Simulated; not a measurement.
**Stress against strain in ZrIr$_{3}$**

```yaml
crystal:
  lattice:
    - [3.94000, 0.00000, 0.00000]
    - [0.00000, 3.94000, 0.00000]
    - [0.00000, 0.00000, 3.94000]
  atoms:
    - { symbol: Zr, position: [0.00000, 0.00000, 0.00000] }
    - { symbol: Ir, position: [0.00000, 0.50000, 0.50000] }
    - { symbol: Ir, position: [0.50000, 0.00000, 0.50000] }
    - { symbol: Ir, position: [0.50000, 0.50000, 0.00000] }
```

Atoms are numbered in the order listed.

The geometry is COD entry 1523584, unchecked; take it as a test cell.

Spin polarisation is left out, and whether a magnetic state lies lower isn't shown here.

No spin–orbit coupling, which matters for the heavy atoms here.

Level of theory: DFT, LDA, all-electron LAPW, scalar-relativistic.

Settings: a Γ-centred 9×9×9 k mesh, Fermi–Dirac smearing of 0.03 eV, basis error target 1 meV/atom, no spin polarisation.

The strain is applied along the Cartesian axes of the cell as listed (the other components stay zero). Fractional coordinates are held (clamped ions).

σ is the change of stress from the unstrained cell, whose pressure is -6.70 GPa (positive in compression); in σ tension is positive, so slopes are stress–strain coefficients at that pressure. In a metal the k mesh adds noise.

Only quantities that a quadratic follows smoothly over the whole series are listed; rougher ones are left out.

| εxx = εyy | σzz (GPa) | σxx (GPa) |
| --- | --- | --- |
| -0.0200 | -9.37 | -14.16 |
| -0.0100 | -4.44 | -6.69 |
| 0.0000 | 0.00 | 0.00 |
| 0.0200 | 7.49 | 11.34 |

Problem. Fit the series and read off the stiffness at zero strain.

Solution. Least-squares fits y = p0 + p1 x + p2 x² to the rows give σzz (GPa): p1 = 421, p2 = -2400; σxx (GPa): p1 = 637, p2 = -3600. So 2 C12 = 421 GPa and C11 + C12 = 637 GPa.

Problem. One run, at εxx = εyy = 0.0100, is withheld. Predict its row.

Solution. The fits give 3.98, 6.03; the run gave 3.99, 5.98.

Cost: 5 timed runs behind this (inputs of 4 atoms) took 2.8 to 3.5 min of wall time each (median 3.4 min), on one thread of Arm Neoverse V2. Launch command: `dft run input.yaml --threads 1 --pin off --max-ram 4096MiB --backend cpu --events-out ev --progress --plain --runs-dir out`. The hosts were shared, so the times are rough. The program was a development build.
